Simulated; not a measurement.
Structures of CaC2: which is lowest?

Plane-wave DFT with scalar-relativistic PAW potentials, cutoff 500 eV, Γ-centred meshes chosen by cell and gap, Gaussian smearing with energies taken to zero width. Every cell was relaxed (cell and atoms) in a run of its own, within the symmetry of its start. Functional: r2SCAN.

Relaxed structures (starts from databases or built by putting these elements on another compound's sites):
A. R-3m, 3 atoms in the computed cell, a = 3.861 Å, c = 11.782 Å; sites (symmetry × multiplicity) Ca -3m × 3, C 3m × 6; start: database
B. Immm, 3 atoms in the computed cell, a = 3.778 Å, b = 4.871 Å, c = 5.330 Å; sites (symmetry × multiplicity) Ca mmm × 2, C m2m × 4; start: database

Rank them by energy. Could pressure change the order?

| structure | group | E − E(lowest) (meV/atom) | V (Å³/atom) | gap on mesh (eV) |
| --- | --- | --- | --- | --- |
| B | Immm | 0.0 | 16.35 | 2.77 |
| A | R-3m | 45 | 16.90 | 3.10 |

B is lowest, 45 meV/atom under A. The lowest is also the densest of these, so pressure wouldn't bring one of the others in at first order. Other structures may lie lower than all of these, and vibrations aren't counted.

Of two timed runs behind this (r2SCAN cell relaxation; inputs of 3 atoms), the shorter took 13 s of wall time and the longer 28 s, on one thread of Arm Neoverse V1 (where recorded). Some hosts were shared with other jobs. The program was a development build.
